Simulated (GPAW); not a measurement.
Set up this calculation in GPAW 26.7.0, as an ASE script.

| Property | Result |
| --- | --- |
| Task | relaxation of cell and atoms |
| Functional | revPBE |
| Dispersion | D4 |
| Potentials or basis | the program's PAW data sets (release 1.2.1) made for this functional |
| Cutoff | 600 eV |
| Basis | pw |
| k mesh | 9 × 9 × 4 |
| Occupations | fermi-dirac, width 0.05 eV |
| Spin | no spin polarisation |
| Maxiter | 150 |
| Optimizer | BFGS |
| Fmax | 0.05 eV/Å |
| Max steps | 60 |
| Convergence | density=1e-05 forces=0.0001 |

Crystal: TaSe2.

```
CELL_PARAMETERS angstrom
3.50985 0.00000 0.00000
-1.75492 3.03962 0.00000
0.00000 0.00000 6.59960
ATOMIC_POSITIONS crystal
Ta 0.00000 0.00000 0.00000
Se 0.33333 0.66667 0.24661
Se 0.66667 0.33333 0.75339
```

The cell is a database's computed one.

One way to write it, as run:

run.py

```python
from ase import Atoms
from ase.calculators.mixing import SumCalculator
from ase.filters import FrechetCellFilter
from ase.io import write
from ase.optimize import BFGS
from dftd4.ase import DFTD4
from gpaw import GPAW, PW

atoms = Atoms(['Ta', 'Se', 'Se'],
              cell=[[3.5098476785, 0.0, 0.0],
                    [-1.7549238393, 3.039617253, 0.0],
                    [0.0, 0.0, 6.59959885]],
              scaled_positions=[[0.0, 0.0, 0.0],
                                [0.3333333333, 0.6666666667, 0.24660727],
                                [0.6666666667, 0.3333333333, 0.75339273]],
              pbc=True)

calc = GPAW(mode=PW(600),
            xc='revPBE',
            kpts={'size': (9, 9, 4), 'gamma': True},
            occupations={'name': 'fermi-dirac', 'width': 0.05},
            nbands=25,
            convergence={'density': 1e-05, 'forces': 0.0001},
            maxiter=150,
            txt='gpaw.txt')
atoms.calc = SumCalculator([calc, DFTD4(method='revpbe')])
opt = BFGS(FrechetCellFilter(atoms), trajectory='relax.traj', logfile='-')
done = opt.run(fmax=0.05, steps=60)
calc.write('gs.gpw')
write('result.traj', atoms)
print('Converged:', done)
print('Cell:', atoms.cell.cellpar().round(4))
print('Volume:', round(atoms.get_volume(), 4))
print(atoms.get_scaled_positions().round(5))
```

Potentials or basis: the program's PAW data sets (release 1.2.1) made for this functional, pw.

Run with:

```bash
$ OMP_NUM_THREADS=1 python run.py
```

Results of the run:

```
Relaxed volume                         : 21.08 Å³/atom
Relaxed cell                           : a = 3.442 Å, b = 3.442 Å, c = 6.163 Å, α = 90.00°, β = 90.00°, γ = 120.00°
Space group after relaxing (to 0.05 Å) : P-3m1 (No. 164)
Energy gained by relaxing              : 31.1 meV/atom
Ionic steps                            : 12
Pressure after relaxing                : 0.0 GPa
Largest force after relaxing           : 0.004 eV/Å
Band gap on the k mesh                 : none (metal or under the smearing width)
Dispersion energy per atom             : -0.645 eV
```

Caveat: the real-space grid changes only in steps as the cell moves.

Wall time 13 min on 1 thread of Arm Neoverse V2 (shared host), peak memory 0.58 GiB.
